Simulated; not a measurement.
A surface is cut from this relaxed crystal of SnO:

```
Sn O
1.0
     3.86817    0.00000    0.00000
     0.00000    3.86817    0.00000
     0.00000    0.00000    5.06728
Sn O
2 2
Direct
  0.00000 0.50000 0.22874
  0.50000 0.00000 0.77126
  0.00000 0.00000 0.00000
  0.50000 0.50000 0.00000
```

Miller indices refer to the conventional cell of P4/nmm (No. 129), a = 3.868 Å, b = 3.868 Å, c = 5.067 Å, α = 90.00°, β = 90.00°, γ = 90.00°. The bulk's gap is 0.49 eV.

Consider the (001) slab of 7 planes, 10.1 Å thick with 15 Å of vacuum as cut; outer planes O (top) and O (bottom), all atoms relaxed.

Method: DFT PBE, scalar-relativistic, plane waves, PAW. Plane waves to 420 eV, a k mesh through Γ of 9×9×1 on the computed 10-atom cell and Gaussian smearing (0.05 eV); no spin polarisation. The cell repeats along c with a dipole correction in the vacuum.

The slab isn't stoichiometric (Sn2O3), so its surface energy depends on the chemical potentials; it is given with the excess atoms taken from the element's standard state, a limit at which the compound may itself be unstable, so the figure can be too low. This cut of an insulator is polar or leaves open shells, so the slab is metallic here; real surfaces compensate by reconstruction or adsorbates.

Q: Estimate the surface energy with the excess atoms taken from the elements.

A: 0.57 J/m².

Q: Estimate the gap of the slab on the mesh.

A: None (metal or semimetal).

Q: Give the work function.

A: 4.55 eV.

Q: The top two planes lie 1.159 Å apart in the bulk. How does relaxation change this?

A: The spacing becomes -0.008 Å (-100.7 %).

Gaps are read on the k points sampled, so a band crossing between them can be missed.

Time and hardware: 6 of the runs behind this (inputs of 2 to 10 atoms) took 6.6 s to 8.1 min of wall time each (median 31 s), on one thread of virtual AMD Turin (Zen 5), where recorded. Among them: PBE cell relaxation (4 atoms), 28 s; PBE single point (2 runs, 4 to 10 atoms), 22 to 34 s each; PBE relaxation (10 atoms), 8.1 min. Each time covers all that its run computed. Some hosts were shared, and the program was a development build.
